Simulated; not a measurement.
**GaSb: the effect of functional**

Crystal: GaSb.

```
Sb Ga
1.0
    -2.73495    2.73495    1.58003
     2.73495   -2.73495    1.58003
     2.73495    2.73495   -1.58003
Sb Ga
1 1
Direct
  0.00000 0.00000 0.00000
  0.75000 0.25000 0.50000
```

Measurements of this composition are mostly on another form, of space group No. 216.

The cell isn't the ideal one: volume scaled by 0.98.

Alike in all runs:

| Quantity | Value |
| --- | --- |
| Program | unnamed code |
| Task | single point |
| Potentials or basis | all-electron LAPW, scalar-relativistic |
| Cutoff | 232 eV (chosen from the basis error) |
| Basis error allowed | 0.001 eV/atom |
| k mesh | 10 × 10 × 10 |
| Occupations | fermi-dirac, width 0.05 eV |
| Spin | no spin polarisation |

One run gave: pressure -0.4 GPa. Which functional did it use?
A. PBEsol
B. r2SCAN
C. LDA

B.

```tsv
functional	pressure (GPa)
LDA	-3.3
PBEsol	-1.9
r2SCAN	-0.4
```

Runs at the PBE level aren't shown here.

Wall time of the runs with 2 atoms in the input: PBEsol single point, 47 s; LDA single point, 52 s; r2SCAN single point, 59 s. They ran on one thread of Arm Neoverse V1. The times give a sense of scale, and aren't a controlled comparison. The hosts were shared, so the times are rough. The program was a development build.
